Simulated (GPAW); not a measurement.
Set up this calculation in GPAW 26.7.0, as an ASE script.

```yaml
Task: relaxation of cell and atoms
Functional: PBE
Potentials_or_basis: GPAW PAW data sets (gpaw-data 1.2.1)
Cutoff: 600 eV
Basis: pw
k_mesh: 8 × 8 × 5
Occupations: fermi-dirac, width 0.05 eV
Spin: no spin polarisation
Maxiter: 150
Optimizer: BFGS
Fmax: 0.01 eV/Å
Max_steps: 40
Convergence: density=1e-06 energy=1e-06 eigenstates=1e-10
```

The structure of Ru lies in Ru.xyz:

```xyz
2
Lattice="2.7058000000 0.0000000000 0.0000000000 -1.3529000000 2.3432915376 0.0000000000 0.0000000000 0.0000000000 4.2819000000" Properties=species:S:1:pos:R:3 pbc="T T T"
Ru     1.3529000001      0.7810971791      3.2114250000
Ru    -0.0000000001      1.5621943585      1.0704750000
```

The input as run:

run.py

```python
from ase.filters import FrechetCellFilter
from ase.io import read, write
from ase.optimize import BFGS
from gpaw import GPAW, PW

atoms = read('Ru.xyz')

calc = GPAW(mode=PW(600),
            xc='PBE',
            kpts={'size': (8, 8, 5), 'gamma': True},
            occupations={'name': 'fermi-dirac', 'width': 0.05},
            nbands=29,
            convergence={'density': 1e-06, 'energy': 1e-06, 'eigenstates': 1e-10},
            maxiter=150,
            txt='gpaw.txt')
atoms.calc = calc
opt = BFGS(FrechetCellFilter(atoms), trajectory='relax.traj', logfile='-')
done = opt.run(fmax=0.01, steps=40)
calc.write('gs.gpw')
write('result.traj', atoms)
print('Converged:', done)
print('Cell:', atoms.cell.cellpar().round(4))
print('Volume:', round(atoms.get_volume(), 4))
print(atoms.get_scaled_positions().round(5))
```

Potentials or basis: GPAW PAW data sets (gpaw-data 1.2.1), pw.

The run is started by

```bash
$ OMP_NUM_THREADS=1 python run.py
```

Results of the run:

- Relaxed volume: 13.71 Å³/atom
- Relaxed cell: a = 2.717 Å, b = 2.717 Å, c = 4.290 Å, α = 90.00°, β = 90.00°, γ = 120.00°
- Space group after relaxing (to 0.05 Å): P6_3/mmc (No. 194)
- Energy gained by relaxing: 1.6 meV/atom
- Ionic steps: 5
- Pressure after relaxing: 0.0 GPa
- Band gap on the k mesh: none (metal or under the smearing width)

Caveat: the real-space grid changes only in steps as the cell moves.

Run time: 60 s on 1 thread of Arm Neoverse V2 (shared host), peak memory 0.18 GiB.
